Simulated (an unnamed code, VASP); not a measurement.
**ScAl2: VASP beside the unnamed code**

Contents of INCAR:

```
PREC = Accurate
ENCUT = 600
EDIFF = 1E-6
ISMEAR = 0
SIGMA = 0.1
LREAL = F
LASPH = T
NELM = 60
ALGO = Fast
ISIF = 3
LWAVE = F
LCHARG = F
GGA = PE
IBRION = 2
NSW = 100
EDIFFG = -0.01
```

File KPOINTS:

```
regular mesh
0
Gamma
  10 10 10
```

POSCAR

```
ScAl2
1.0
    0.0000000000      3.7776527400      3.7776527400
    3.7776527400      0.0000000000      3.7776527400
    3.7776527400      3.7776527400      0.0000000000
Sc Al
2 4
Direct
    0.5000000000      0.5000000000      0.5000000000
    0.7500000000      0.7500000000      0.7500000000
    0.1250000000      0.1250000000      0.1250000000
    0.6250000000      0.1250000000      0.1250000000
    0.1250000000      0.6250000000      0.1250000000
    0.1250000000      0.1250000000      0.6250000000
```

Input for the unnamed code:

```yaml
crystal:
  lattice:
    - [0.0, 3.77765274, 3.77765274]
    - [3.77765274, 0.0, 3.77765274]
    - [3.77765274, 3.77765274, 0.0]
  atoms:
    - { symbol: Sc, position: [0.5, 0.5, 0.5] }
    - { symbol: Sc, position: [0.75, 0.75, 0.75] }
    - { symbol: Al, position: [0.125, 0.125, 0.125] }
    - { symbol: Al, position: [0.625, 0.125, 0.125] }
    - { symbol: Al, position: [0.125, 0.625, 0.125] }
    - { symbol: Al, position: [0.125, 0.125, 0.625] }
basis:
  ecutwfc: 420
kpoints:
  mp_grid: { grid: [10, 10, 10] }
hamiltonian:
  xc: pbe
scf:
  occupations: { method: gaussian, width: 0.1 }
output:
  forces: true
  stress: true
  eigenvalues: true
relax:
  adjacent_minimum: "off"
  f_tol: 0.01
  max_steps: 80
  cell: { stress_tol: 0.05 }
```

Alike in both runs: task relaxation of cell and atoms; functional PBE; k mesh 10 × 10 × 10; occupations gaussian, width 0.1 eV; no spin polarisation.

```csv
,VASP,unnamed code
version,VASP 6.6.1,unnamed code
potentials or method,"VASP PAW PBE potentials, release 64 (Sc_sv, Al)","scalar-relativistic, plane waves, PAW"
plane-wave cutoff (eV),600,420
valence electrons in the cell,34,34
```

|  | VASP | unnamed code | unnamed code less VASP |
| --- | --- | --- | --- |
| gap on the k mesh at the Fermi level, each at its own relaxed structure (eV) | none | none | - |
| relaxed volume (Å³/atom) | 18.21 | 18.20 | -0.008 |
| relaxed cell length with the largest relative difference (Å) | 5.366 | 5.365 | -0.0008 |

A gap of «none» marks a metal or a gap that the smearing closes.

Time and hardware:

- unnamed code: 21 s of wall time on 1 thread of an Intel Xeon 6975P-C (Granite Rapids), started by `dft run input.yaml --threads 1 --pin off --max-ram 2048MiB --backend cpu --events-out ev --progress --plain --runs-dir out`.

Each run was timed once on a shared host, so it is rough. The unnamed code's time covers its whole relaxation, of 4 steps. The unnamed code was a development build.
